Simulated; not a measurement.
TaCuN2:

```xyz
4
Lattice="1.5680 0.9053 5.8127 -1.5680 0.9053 5.8127 0.0000 -1.8106 5.8127" Properties=species:S:1:pos:R:3 pbc="T T T"
Ta    0.0000    0.0000    8.7190
Cu    0.0000    0.0000    0.0000
N     0.0000    0.0000   15.3629
N     0.0000    0.0000    2.0751
```

Program: an electronic-structure code. Alike in all runs: task band structure; potentials or basis built-in PAW; no spin polarisation; cell as given; k mesh 10 × 10 × 10; smearing fermi-dirac 0.05 eV.

Order these runs on this cell by their pressure, lowest first.
A. level r2SCAN; cutoff (eV) 500
B. level PBEsol; cutoff (eV) 420
C. level LDA; cutoff (eV) 420

C (12.5 GPa), B (17.6 GPa), A (20.9 GPa).

Caveats: the PAW data sets come from PBE, with cores solved anew for the run's functional, which leaves a small shift of forces and pressure.

Run times: 3 timed runs behind this (inputs of 4 atoms) needed 9.3 to 13 s of wall time each, on 1 to 2 threads of Intel Xeon at 2.3 GHz or Intel Xeon at 2.7 GHz. The hosts were shared, so the times are rough. The program was a development build.
